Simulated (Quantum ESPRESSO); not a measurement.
NiH2O2 under changes of volume

One of the cells (7.800 Å³/atom); the others are scaled copies at fixed shape and fractional positions:

```
Ni O H
1.0
     3.12680    0.00000    0.00000
    -1.56340    2.70789    0.00000
     0.00000    0.00000    4.60600
Ni O H
1 2 2
Direct
  0.00000 0.00000 0.00000
  0.66667 0.33333 0.78470
  0.33333 0.66667 0.21530
  0.66667 0.33333 0.54630
  0.33333 0.66667 0.45370
```

```yaml
Program: Quantum ESPRESSO 7.5
Functional: LDA
Potentials_or_basis: GBRV 1.5 LDA
Cutoff: 612 eV
Density_cutoff: 4898 eV
k_mesh: 10 × 10 × 6
Occupations: fermi-dirac, width 0.05 eV
Spin: collinear spin, ferromagnetic start
Starting_moments: "[1.0, 0.0, 0.0, 0.0, 0.0] μB"
```

```tsv
volume (Å³/atom)	energy over the lowest point (meV/atom)	pressure (GPa)
7.332	0.00	-9.4
7.488	10.50	-12.5
7.644	23.82	-15.3
7.800	?	?
7.956	57.77	-19.8
8.112	77.83	-21.8
8.268	99.68	-23.4
```

What does the run at 7.800 Å³/atom give?

Energy over the lowest point 39.68 meV/atom; pressure -17.7 GPa.

Worked out: A Birch-Murnaghan fit of order 3 (a polynomial in V^(-2/3)) to the other rows has no minimum within the range. It gives 39.67 meV/atom at 7.800 Å³/atom, against the run's 39.68, and -dE/dV = -17.5 GPa, against -17.7.

Energies are extrapolated to zero smearing.

Time and hardware: 7 timed runs behind this (LDA single point; inputs of 5 atoms) took 51 to 75 s of wall time each (median 59 s), on 2 MPI ranks of Arm Neoverse V2. Launch command: `OMP_NUM_THREADS=1 mpirun -n 2 pw.x -nk 2 -in pw.in > pw.out`. The hosts were shared with other jobs, which can slow a run.
